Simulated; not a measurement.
Sr3As2O8: Coordination and 87Sr quadrupole coupling

Cell: a Materials Project structure (computed, not necessarily an observed phase), atoms as given.

Space group R-3m:H (No. 166); a = 5.5967, c = 20.0986 Å, γ = 120.00°.

```
site  Wyckoff  site symmetry       x       y       z
 Sr1       3a            -3m  0.0000  0.0000  0.0000
 Sr2       6c             3m  0.0000  0.0000  0.2030
  As       6c             3m  0.0000  0.0000  0.5937
  O6      18h             .m  0.8346  0.1654  0.4345
  O8       6c             3m  0.0000  0.0000  0.6775
```

One atom of each set is listed; the run and its k-mesh use a cell of 13 atoms with edges of 7.44, 7.44, 7.44 Å.

The numbers come from a DFT calculation (r2SCAN, plane waves and PAW, scalar-relativistic, 500 eV cutoff, Γ-centred 5×5×5 k-points, Fermi–Dirac smearing 0.02 eV).

Q(87Sr) = 305.0 mb.

(1) Order the Sr environments from the weakest to the strongest quadrupole coupling.
A. Sr2: 10 O at 2.40–2.86 Å
B. Sr1: 6 O at 2.61 Å

## Answers

(1) A (57.8 MHz, η = 0.00), B (84.6 MHz, η = 0.00).

An axis of threefold or higher order runs through Sr2 and Sr1, so V_zz lies along it and η is zero. Like point charges on the first shell alone (each adding as 1/d³) would give the same order.

The largest force is 0.3 eV/Å, so the atoms aren't at the calculated equilibrium and relaxing them would move these values. Without spin–orbit coupling (the program notes it for Sr) the gradients can shift by some per cent, and by up to a factor of two, as the program warns.

The run behind this (13 atoms in its input) took 17 s on one thread of AMD EPYC 9R45 (Zen 5). The command was `dft run input.yaml --threads 1 --pin off --max-ram 2560MiB --backend cpu --events-out ev --progress --plain --runs-dir out`. The host was shared, so the time is rough. The program was a development build.
